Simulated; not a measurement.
The cell is Sr2NCl (started from an entry of an open crystallographic database); cell and atoms were relaxed with r2SCAN. Space group R-3m (No. 166), trigonal; a = 3.889 Å, c = 21.102 Å in the conventional setting, 23.03 Å³ an atom. Sr has 3 N at 2.61 Å and 3 Cl at 3.13 Å; N has 6 Sr at 2.61 Å; Cl has 6 Sr at 3.13 Å.

```cif
data_structure
_symmetry_space_group_name_H-M 'R-3m:H'
_symmetry_Int_Tables_number 166
_cell_length_a 3.8885
_cell_length_b 3.8885
_cell_length_c 21.1018
_cell_angle_alpha 90.000
_cell_angle_beta 90.000
_cell_angle_gamma 120.000
_cell_volume 276.32
loop_
_atom_site_label
_atom_site_type_symbol
_atom_site_symmetry_multiplicity
_atom_site_Wyckoff_symbol
_atom_site_fract_x
_atom_site_fract_y
_atom_site_fract_z
_atom_site_occupancy
Sr1 Sr 6 c 0.00000 0.00000 0.23020 1
N1 N 3 b 0.33333 0.66667 0.16667 1
Cl1 Cl 3 a 0.00000 0.00000 0.00000 1
```

The questions ask for values computed with a PAW code on this geometry. Spin-unpolarised throughout; all numbers are computed.

Given (8×8×8 mesh): LDA gives a direct gap of 1.79 eV at F.

(1) How does the gap change from LDA to PBE (8×8×8)?

(2) How does the gap change from LDA to r2SCAN (8×8×8)?

(3) Estimate the gap with HSE06 on 6×6×6.

(4) What does G0W0@PBE with 682 empty bands, a screening cutoff of 220 eV and a 4×4×4 mesh give?

(5) Roughly how does the cost of the HSE06 run (6×6×6) compare with r2SCAN's (8×8×8)?

(6) What are ε∞ and the Born charges with r2SCAN?

(7) Relaxed again with PBEsol, is the cell stable at the zone centre, and where do its optical modes lie?

Results:

(1) The PBE gap is direct at F: 1.91 eV. The gap differs by +0.12 eV from LDA's.

(2) r2SCAN gives a direct gap of 2.21 eV at F. The gap differs by +0.42 eV from LDA's.

(3) With HSE06 the gap is 2.92 eV and direct, at F. The gap differs by +1.13 eV from LDA's.

(4) 3.02 eV (PBE's gap over the path plus the quasiparticle shift read on the mesh). Over the mesh points the PBE gap of 1.91 eV becomes a quasiparticle gap of 3.02 eV (F to Γ), a change of +1.11 eV. Renormalisation factors Z lie between 0.71 and 0.81. G0W0 here is at a finite number of bands, screening cutoff and k mesh, not at the basis limit.

(5) About 17 times as much (6 core-minutes against 20 core-seconds, on 2 threads of Arm Neoverse V2, on a shared host).

(6) ε∞: 4.42 along x and y, 4.04 along z. Born charges, averaged over directions: Sr +2.22, N -3.00, Cl -1.45 e.

(7) The zone-centre optical frequencies run from 108 to 387 cm⁻¹, none imaginary (the rest of the zone wasn't tested). With the long-range field the highest mode reaches 444 cm⁻¹. The program warns that the force constants, and all that is formed from them, aren't settled on this k mesh.
